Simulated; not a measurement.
A (011) slab of WO₂ (P4_2/mnm (No. 136)), 12 planes, outer planes WO (top) and O (bottom), with 24 atoms (W8O16) in a surface cell of A = 19.079 Å², as cut from the bulk:

```yaml
crystal:
  lattice:
    - [2.69994, 0.00000, 0.00000]
    - [0.00000, 7.06646, 0.00000]
    - [0.00000, 0.00000, 27.58174]
  atoms:
    - { symbol: O, position: [0.50000, 0.75000, 0.27192] }
    - { symbol: O, position: [0.50000, 0.25003, 0.28753] }
    - { symbol: W, position: [0.00000, 0.25002, 0.34378] }
    - { symbol: W, position: [0.50000, 0.75002, 0.34378] }
    - { symbol: O, position: [0.00000, 0.53049, 0.34378] }
    - { symbol: O, position: [0.00000, 0.96955, 0.34377] }
    - { symbol: O, position: [0.50000, 0.25001, 0.40002] }
    - { symbol: O, position: [0.50000, 0.75004, 0.41563] }
    - { symbol: W, position: [0.00000, 0.75003, 0.47188] }
    - { symbol: W, position: [0.50000, 0.25003, 0.47188] }
    - { symbol: O, position: [0.00000, 0.03050, 0.47188] }
    - { symbol: O, position: [0.00000, 0.46956, 0.47187] }
    - { symbol: O, position: [0.50000, 0.75002, 0.52812] }
    - { symbol: O, position: [0.50000, 0.25005, 0.54373] }
    - { symbol: W, position: [0.00000, 0.25004, 0.59998] }
    - { symbol: W, position: [0.50000, 0.75004, 0.59998] }
    - { symbol: O, position: [0.00000, 0.53051, 0.59998] }
    - { symbol: O, position: [0.00000, 0.96957, 0.59997] }
    - { symbol: O, position: [0.50000, 0.25003, 0.65622] }
    - { symbol: O, position: [0.50000, 0.75007, 0.67183] }
    - { symbol: O, position: [0.00000, 0.46959, 0.72807] }
    - { symbol: W, position: [0.00000, 0.75006, 0.72808] }
    - { symbol: W, position: [0.50000, 0.25006, 0.72808] }
    - { symbol: O, position: [0.00000, 0.03053, 0.72808] }
```

These are results of DFT PBE, scalar-relativistic, plane waves, PAW, not measurements. Plane waves to 420 eV, a k mesh through Γ of 13×5×1 on the computed 24-atom cell and Gaussian smearing (0.10 eV); no spin polarisation. The cell repeats along c with a dipole correction in the vacuum.

Against the same 24 atoms in the bulk, the slab as cut lies 7.196 eV higher and the relaxed slab 4.865 eV higher.

(1) Work out the surface energy before and after relaxation.

(2) What is the ideal work of this cut, per area?

Spin polarisation was left out, and a magnetic state may lie lower.

## Answers

(1) The slab has two faces, so γ = (E_slab − N·E_bulk)/(2A), the mean of both. As cut: 7.196/(2 × 19.079) = 0.1886 eV/Å², and 1 eV/Å² = 16.02 J/m², so γ = 3.02 J/m². Relaxed: 4.865/(2 × 19.079) = 0.1275 eV/Å² = 2.04 J/m². Relaxation recovers 32 % of the cost of cutting.

(2) Griffith's ideal work is 2γ: 6.04 J/m² if the new faces stay rigid, 4.08 J/m² if they relax. Other cuts parallel to this plane can cost less. One thickness was run, 12 planes, so γ can still shift with it.

Wall-clock times, where recorded: PBE single point (2 runs, 6 to 24 atoms), 13 s to 3.9 min each on 2 threads of Intel Xeon at 2.5 GHz (Skylake/Cascade Lake); PBE cell relaxation (6 atoms), 4 min on one thread of Intel Xeon Platinum 8488C (Sapphire Rapids); PBE relaxation (24 atoms), 22 min on 2 threads of Intel Xeon at 2.5 GHz (Skylake/Cascade Lake). Launch command of the longest: `dft run input.yaml --threads 2 --pin off --max-ram 5120MiB --backend cpu --events-out ev --progress --plain --runs-dir out`. Each time covers all that its run computed. The hosts were shared with other jobs. The program was a development build.
